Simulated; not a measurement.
# Cost of a DFT run on Be22Mo

```yaml
crystal:
  lattice:
    - [0.0, 5.7868743872, 5.7868743872]
    - [5.7868743872, 0.0, 5.7868743872]
    - [5.7868743872, 5.7868743872, 0.0]
  atoms:
    - { symbol: Be, position: [0.125, 0.125, 0.125] }
    - { symbol: Be, position: [0.625, 0.125, 0.125] }
    - { symbol: Be, position: [0.125, 0.625, 0.125] }
    - { symbol: Be, position: [0.125, 0.125, 0.625] }
    - { symbol: Be, position: [0.625, 0.625, 0.625] }
    - { symbol: Be, position: [0.125, 0.625, 0.625] }
    - { symbol: Be, position: [0.625, 0.125, 0.625] }
    - { symbol: Be, position: [0.625, 0.625, 0.125] }
    - { symbol: Be, position: [0.13475642, 0.86524358, 0.13475642] }
    - { symbol: Be, position: [0.38475642, 0.11524358, 0.11524358] }
    - { symbol: Be, position: [0.11524358, 0.38475642, 0.38475642] }
    - { symbol: Be, position: [0.38475642, 0.11524358, 0.38475642] }
    - { symbol: Be, position: [0.11524358, 0.11524358, 0.38475642] }
    - { symbol: Be, position: [0.38475642, 0.38475642, 0.11524358] }
    - { symbol: Be, position: [0.13475642, 0.13475642, 0.86524358] }
    - { symbol: Be, position: [0.86524358, 0.13475642, 0.13475642] }
    - { symbol: Be, position: [0.13475642, 0.86524358, 0.86524358] }
    - { symbol: Be, position: [0.86524358, 0.86524358, 0.13475642] }
    - { symbol: Be, position: [0.11524358, 0.38475642, 0.11524358] }
    - { symbol: Be, position: [0.86524358, 0.13475642, 0.86524358] }
    - { symbol: Be, position: [0.82939117, 0.30112523, 0.30112523] }
    - { symbol: Be, position: [0.68164163, 0.94887477, 0.42060883] }
    - { symbol: Be, position: [0.94887477, 0.68164163, 0.94887477] }
    - { symbol: Be, position: [0.94887477, 0.94887477, 0.68164163] }
    - { symbol: Be, position: [0.68164163, 0.42060883, 0.94887477] }
    - { symbol: Be, position: [0.94887477, 0.42060883, 0.68164163] }
    - { symbol: Be, position: [0.94887477, 0.68164163, 0.42060883] }
    - { symbol: Be, position: [0.30112523, 0.82939117, 0.30112523] }
    - { symbol: Be, position: [0.30112523, 0.30112523, 0.82939117] }
    - { symbol: Be, position: [0.82939117, 0.56835837, 0.30112523] }
    - { symbol: Be, position: [0.82939117, 0.30112523, 0.56835837] }
    - { symbol: Be, position: [0.30112523, 0.56835837, 0.30112523] }
    - { symbol: Be, position: [0.56835837, 0.82939117, 0.30112523] }
    - { symbol: Be, position: [0.56835837, 0.30112523, 0.82939117] }
    - { symbol: Be, position: [0.30112523, 0.30112523, 0.56835837] }
    - { symbol: Be, position: [0.42060883, 0.68164163, 0.94887477] }
    - { symbol: Be, position: [0.42060883, 0.94887477, 0.68164163] }
    - { symbol: Be, position: [0.68164163, 0.94887477, 0.94887477] }
    - { symbol: Be, position: [0.42060883, 0.94887477, 0.94887477] }
    - { symbol: Be, position: [0.94887477, 0.42060883, 0.94887477] }
    - { symbol: Be, position: [0.94887477, 0.94887477, 0.42060883] }
    - { symbol: Be, position: [0.30112523, 0.82939117, 0.56835837] }
    - { symbol: Be, position: [0.30112523, 0.56835837, 0.82939117] }
    - { symbol: Be, position: [0.56835837, 0.30112523, 0.30112523] }
    - { symbol: Mo, position: [0.5, 0.5, 0.5] }
    - { symbol: Mo, position: [0.75, 0.75, 0.75] }
kpoints:
  mp_grid: { grid: [5, 5, 5] }
scf:
  occupations: { method: fermi_dirac, width: 0.05 }
hamiltonian:
  xc: r2scan
  pseudopotentials: { kind: paw }
output:
  forces: true
  stress: true
  populations: true
  efg:
    quadrupole_moments_barn: { Be: 0.05288, Mo: -0.022 }
    contact_densities: true
  write_density: true
  write_potential: true
  elf: true
  volumetric_format: npy
```

```sh
dft run input.yaml --threads 1 --pin off --max-ram 2560MiB --backend cpu --events-out ev --progress --plain --runs-dir out
```

It runs on 1 thread of Arm Neoverse V2 (aarch64; 8 cores open to the job, memory cap 2.5 GiB, no GPU), a shared host with a load of 1.5 a core.

(1) How much time and memory should be set aside?

## Answers

(1) About 91 s of wall time (90 s of CPU time) and 1.7 GiB. The run holds 116 valence electrons in 104 bands, about 9841 plane waves a k-point and 10 irreducible k-points, and took 7 SCF iterations. Times on a shared host vary by tens of per cent.
